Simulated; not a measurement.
## SrC2: hydrostatic pressure series

The calculation used an electronic-structure code, DFT r2SCAN, scalar-relativistic, plane waves, PAW. Settings: 500 eV cutoff, 6×6×4 k-mesh, Gaussian smearing of 0.02 eV, no spin polarisation.

The relaxed crystal:

```
CELL_PARAMETERS angstrom
3.52107 -2.22558 -0.00282
3.52107 2.22558 -0.00282
-2.27951 0.00000 7.37462
ATOMIC_POSITIONS crystal
Sr 0.82054 0.17946 0.25000
Sr 0.17946 0.82054 0.75000
C 0.13253 0.42431 0.05620
C 0.57569 0.86747 0.44380
C 0.86747 0.57569 0.94380
C 0.42431 0.13253 0.55620
```

Cell and atoms are relaxed at each pressure within the symmetry of the start, at zero temperature, so transitions that lower the symmetry aren't seen. The k-mesh given is that at zero pressure and may differ at others. Gaps are generalised Kohn–Sham gaps over the whole zone.

Question: Give the structure at 25 GPa.

Answer:
```
CELL_PARAMETERS angstrom
3.31533 -1.87132 0.25806
3.31533 1.87132 0.25806
-1.59799 0.00000 6.75877
ATOMIC_POSITIONS crystal
Sr 0.86992 0.13008 0.25000
Sr 0.13008 0.86992 0.75000
C 0.16806 0.43086 0.04863
C 0.56914 0.83194 0.45137
C 0.83194 0.56914 0.95137
C 0.43086 0.16806 0.54863
```
Symmetry: C2/c, No. 15, monoclinic system. Conventional cell: a = 6.651 Å, b = 3.743 Å, c = 6.945 Å, α = 90.00°, β = 98.85°, γ = 90.00°. Sr (site symmetry 2) is surrounded by 10 C at 2.58 to 2.82 Å. Around C (site symmetry 1) lie 1 C at 1.24 Å.

Run times: 12 of the runs behind this (inputs of 6 atoms) needed 60 s to 6.5 min of wall time each (median 2.4 min), on one thread of Arm Neoverse V1. Among them: r2SCAN cell relaxation, 2.4 min. Launch command: `dft run input.yaml --threads 1 --pin off --max-ram 2560MiB --backend cpu --events-out ev --progress --plain --runs-dir out`. The hosts were shared with other jobs. The program was a development build.
